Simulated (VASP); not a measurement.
# TiSi under changes of volume

One of the cells (14.922 Å³/atom); the others are scaled copies at fixed shape and fractional positions:

```xyz
2
Lattice="1.8282 -2.1316 0.0000 1.8282 2.1316 0.0000 0.0000 0.0000 3.8291" Properties=species:S:1:pos:R:3 pbc="T T T"
Ti    1.8282    0.0000    0.0000
Si    0.0000    0.0000    1.9146
```

The cell comes from a database or a generator and needn't be the stable form of this composition.

```yaml
Program: VASP 6.6.1
Functional: PBE
Potentials_or_basis: VASP PAW PBE potentials, release 64 (Ti_sv, Si)
Cutoff: 520 eV
k_mesh: 10 × 10 × 7
Occupations: fermi-dirac, width 0.05 eV
Spin: no spin polarisation
```

```csv
volume (Å³/atom),energy over the lowest point (meV/atom),pressure (GPa)
13.752,22.71,9.5
14.045,?,?
14.337,0.25,2.9
14.922,0.00,-2.6
15.215,6.92,-5.0
15.508,17.95,-7.1
```

Task: What does the run at 14.045 Å³/atom give?

Result: Energy over the lowest point 8.44 meV/atom; pressure 6.0 GPa.

Worked out: A Birch-Murnaghan fit of order 3 (a polynomial in V^(-2/3)) to the other rows has its minimum at 14.63 Å³/atom with B0 = V·E''(V) = 137 GPa and B' = 4.0 at fixed shape and positions, which overstates the stiffness. It gives 8.40 meV/atom at 14.045 Å³/atom, against the run's 8.44, and -dE/dV = 6.1 GPa, against 6.0.

Energies are extrapolated to zero smearing.

Time and hardware: 6 timed runs behind this (PBE equation of state; inputs of 2 atoms) needed 17 to 21 s of wall time each (median 18 s), on one MPI rank of Intel Xeon 6975P-C (Granite Rapids). Launch command: `mpirun -np 1 vasp_std > vasp.out`. The hosts were shared, so the times are rough.
